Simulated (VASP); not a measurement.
**AlP: single point with PBE+D3(BJ)**

AlP:

```
Al P
1.0
     3.84762    0.00000    0.00000
    -1.92381    3.33214    0.00000
     0.00000    0.00000    6.32060
Al P
2 2
Direct
  0.33333 0.66667 0.00019
  0.66667 0.33333 0.50019
  0.33333 0.66667 0.37481
  0.66667 0.33333 0.87481
```

Measurements of this composition are mostly on another form, of space group No. 216.

The cell isn't the ideal one: relaxed again under DFT PBE+D3(BJ), scalar-relativistic, plane waves, PAW.

* Program: VASP 6.6.1
* Task: single point
* Functional: PBE
* Dispersion: D3(BJ)
* Potentials or basis: VASP PAW PBE potentials, release 64 (Al, P)
* Cutoff: 520 eV
* k mesh: 9 × 9 × 4
* Occupations: gaussian, width 0.02 eV
* Spin: no spin polarisation

```
Pressure                   : -0.1 GPa
Band gap on the k mesh     : 1.97 eV, indirect (least direct gap 2.45 eV)
Dispersion energy per atom : -0.309 eV
```

Levels at points of the mesh, in eV from the valence-band top:
```csv
k point,band 4,band 5,band 6,band 7,band 8,band 9,band 10,band 11,band 12,band 13
"(0.00, 0.00, 0.00)",-0.94,-0.94,-0.13,0.00,0.00,2.45,3.36,4.25,4.25,4.74
"(0.00, 0.00, 0.50)",-3.31,-0.51,-0.51,-0.51,-0.51,3.28,3.28,4.76,4.76,4.76
```

Run time: 31 s on 1 thread of Intel(R) Xeon(R) Platinum 8488C (Sapphire Rapids), on a shared host, peak memory 0.22 GiB.

Caveat: an odd mesh through Γ misses points on the zone boundary, where band edges often lie.
